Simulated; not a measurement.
## NbW: the effect of functional

NbW:

```
W Nb
1.0
     1.61743   -2.27363    0.00000
     1.61743    2.27363    0.00000
     0.00000    0.00000    4.59849
W Nb
1 1
Direct
  0.50000 0.50000 0.50000
  0.00000 0.00000 0.00000
```

The cell comes from a database or a generator and needn't be the stable form of this composition.

Alike in all runs:

| Property | Result |
| --- | --- |
| Program | unnamed code |
| Task | band structure |
| Potentials or basis | all-electron LAPW, scalar-relativistic |
| Cutoff | 273 eV (chosen from the basis error) |
| Basis error allowed | 0.001 eV/atom |
| k mesh | 10 × 10 × 6 |
| Occupations | fermi-dirac, width 0.05 eV |
| Spin | no spin polarisation |

```csv
functional,pressure (GPa)
PBEsol,-6.7
LDA,-11.4
r2SCAN,?
```

Task: What does the run with functional r2SCAN give?

Result: Pressure -2.1 GPa.

Cost: 3 timed runs behind this (inputs of 2 atoms) took 21 s to 2 min of wall time each, on one thread of AMD EPYC 9R45 (Zen 5) or Intel Xeon at 2.5 GHz (Skylake/Cascade Lake). The hosts were shared, so the times are rough. The program was a development build.
